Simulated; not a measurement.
# MgO under changes of volume

One of the cells (9.221 Å³/atom); the others are scaled copies at fixed shape and fractional positions:

```xyz
2
Lattice="0.0000 2.0970 2.0970 2.0970 0.0000 2.0970 2.0970 2.0970 0.0000" Properties=species:S:1:pos:R:3 pbc="T T T"
Mg    0.0000    0.0000    0.0000
O     2.0970    2.0970    2.0970
```

The cell is a database's computed one.

| Quantity | Value |
| --- | --- |
| Program | unnamed code |
| Functional | r2SCAN |
| Potentials or basis | all-electron LAPW, scalar-relativistic |
| Cutoff | 316 eV (chosen from the basis error) |
| Basis error allowed | 0.001 eV/atom |
| k mesh | 11 × 11 × 11 |
| Occupations | fermi-dirac, width 0.05 eV |
| Spin | no spin polarisation |

```tsv
volume (Å³/atom)	energy over the lowest point (meV/atom)	pressure (GPa)	gap on the mesh (eV)
8.668	23.82	13.2	6.42
8.853	11.19	8.8	6.19
9.037	?	?	?
9.221	0.00	1.2	5.76
9.406	0.54	-2.1	5.56
9.590	4.67	-5.0	5.37
9.775	12.02	-7.7	5.18
```

**Question.** What does the run at 9.037 Å³/atom give?

**Answer.** Energy over the lowest point 3.41 meV/atom; pressure 4.8 GPa; gap on the mesh 5.97 eV.

Worked out: A Birch-Murnaghan fit of order 3 (a polynomial in V^(-2/3)) to the other rows has its minimum at 9.29 Å³/atom with B0 = V·E''(V) = 167 GPa and B' = 4.0. It gives 3.42 meV/atom at 9.037 Å³/atom, against the run's 3.41, and -dE/dV = 4.8 GPa, against 4.8. A straight line through the other rows of the gap, of slope -10.3 eV per unit of ln V (its deformation potential), gives 5.98 eV, against the run's 5.97.

Energies are extrapolated to zero smearing.

Cost: 7 timed runs behind this (r2SCAN single point; inputs of 2 atoms) needed 7.8 to 8.1 s of wall time each (median 7.9 s), on one thread of Arm Neoverse V1. Launch command: `dft run input.yaml --threads 1 --pin off --max-ram 3072MiB --backend cpu --events-out ev --progress --plain --runs-dir out`. The hosts were shared, so the times are rough. The program was a development build.
